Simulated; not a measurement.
A plane-wave DFT run (scalar-relativistic PAW potentials unless the input names others): input and command.

```yaml
crystal:
  lattice:
    - [2.4631912197, 1.4221241138, 3.2732051444]
    - [-2.4631912197, 1.4221241138, 3.2732051444]
    - [0.0, -2.8442482275, 3.2732051444]
  atoms:
    - { symbol: Bi, position: [0.5, 0.5, 0.5] }
    - { symbol: Te, position: [0.0, 0.0, 0.0] }
basis:
  ecutwfc: 420
kpoints:
  mp_grid: { grid: [12, 12, 12] }
hamiltonian:
  xc: pbesol
scf:
  occupations: { method: gaussian, width: 0.1 }
  max_iter: 50
output:
  forces: true
  eigenvalues: true
  stress: true
accuracy: [1, 2]
```

```bash
dft run input.yaml --threads 1 --pin off --max-ram 1331MiB --backend cpu --events-out ev --progress --plain --runs-dir out
```

Question: What will the program do with this input?

Answer: The program refuses it, because of a value of the wrong type (accuracy: not typed → [1, 2]). Without that key it is accepted.

Abridged log:
```
Error: YAML parse error: error: line 22 column 11: expected string scalar
  --> <input>:22:11
   |
20 |   eigenvalues: true
21 |   stress: true
22 | accuracy: [1, 2]
   |           ^ expected string scalar
```